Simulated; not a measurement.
**MgPd: pressure against volume, fitted**

```
CELL_PARAMETERS angstrom
3.16000 0.00000 0.00000
0.00000 3.16000 0.00000
0.00000 0.00000 3.16000
ATOMIC_POSITIONS crystal
Mg 0.00000 0.00000 0.00000
Pd 0.50000 0.50000 0.50000
```

Atom numbers follow the list: Mg1, Pd2.

The cell is COD entry 1538006, as deposited and not checked against the literature; nothing was relaxed.

Spin polarisation is left out, and whether a magnetic state lies lower isn't shown here.

Method: DFT, PBEsol, all-electron LAPW, scalar-relativistic.

The runs use a Γ-centred 12×12×12 k mesh, Fermi–Dirac smearing of 0.03 eV, basis error target 1 meV/atom, no spin polarisation.

The cell is scaled evenly. Fractional coordinates are held (clamped ions).

```json
{"V (Å³/atom)": "14.831", "P (GPa)": "5.14"}
{"V (Å³/atom)": "15.146", "P (GPa)": "2.56"}
{"V (Å³/atom)": "15.462", "P (GPa)": "0.26"}
{"V (Å³/atom)": "15.619", "P (GPa)": "-0.80"}
{"V (Å³/atom)": "15.777", "P (GPa)": "-1.80"}
{"V (Å³/atom)": "15.935", "P (GPa)": "-2.74"}
{"V (Å³/atom)": "16.093", "P (GPa)": "-3.63"}
{"V (Å³/atom)": "16.408", "P (GPa)": "-5.27"}
```

**Question.** Fit a third-order Birch–Murnaghan curve to the pressures.

**Answer.** P = (3B0/2)(y^(7/2) − y^(5/2))[1 + (3/4)(B0′ − 4)(y − 1)] with y = (V0/V)^(2/3) fits within 0.01 GPa for V0 = 15.499 Å³/atom, B0 = 105.3 GPa and B0′ = 4.58.

**Question.** Predict the pressure at the withheld volume, 16.724 Å³/atom.

**Answer.** There y = 0.9506, so the fit gives -6.73 GPa; the run gave -6.73 GPa.

Run times: 8 timed runs behind this (inputs of 2 atoms) needed 10 to 13 s of wall time each (median 11 s), on one thread of Arm Neoverse V2. Launch command: `dft run input.yaml --threads 1 --pin off --max-ram 3072MiB --backend cpu --events-out ev --progress --plain --runs-dir out`. The hosts were shared, and the program was a development build.
